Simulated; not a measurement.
Runs of the program on SrC2. It takes space group I4/mmm (No. 139, tetragonal). The conventional cell has a = 4.114 Å, b = 4.114 Å, c = 6.766 Å, α = 90.00°, β = 90.00°, γ = 90.00°. Sr (site symmetry 4/mmm) has 10 C at 2.79 to 2.97 Å as nearest neighbours. Around C (site symmetry 4mm) lie 1 C at 1.19 Å.

```csv
potentials or basis,cutoff (eV),basis error allowed,gap on the mesh (eV),pressure (GPa),largest force (eV/Å)
"all-electron LAPW, non-relativistic",687,0.002 eV/atom,1.81,5.2,(a)
"all-electron LAPW, scalar-relativistic",687,0.002 eV/atom,1.85,5.0,6.59
all-electron PAW datasets made for the crystal,820,-,1.85,5.0,6.59
"all-electron LAPW, inner shells corrected to Dirac's equation",687,0.002 eV/atom,1.85,5.0,6.59
```

Alike in all rows: task band structure; level PBEsol; no spin polarisation; cell as given; k mesh 9 × 9 × 9; smearing fermi-dirac 0.05 eV.

Task: Estimate the missing entries.

Result: (a) 6.61.

Caveats: forces of over 1 eV/Å show positions far from the minimum, so gaps and moduli don't describe the material at rest; relativity is left out, which matters for the heavier elements (some runs).

A k mesh can miss the band edges, and the runs leave out spin-orbit coupling on Sr.

The runs don't all hold the same shells in valence.

Cost: 4 timed runs behind this (PBEsol band structure; inputs of 3 atoms) needed 48 to 96 s of wall time each, on 2 threads of Intel Xeon at 2.5 GHz (Skylake/Cascade Lake). Launch command: `dft run input.yaml --threads 2 --pin off --max-ram 8192MiB --backend cpu --events-out ev --progress --plain --runs-dir out`. The hosts were shared with other jobs. The program was a development build.
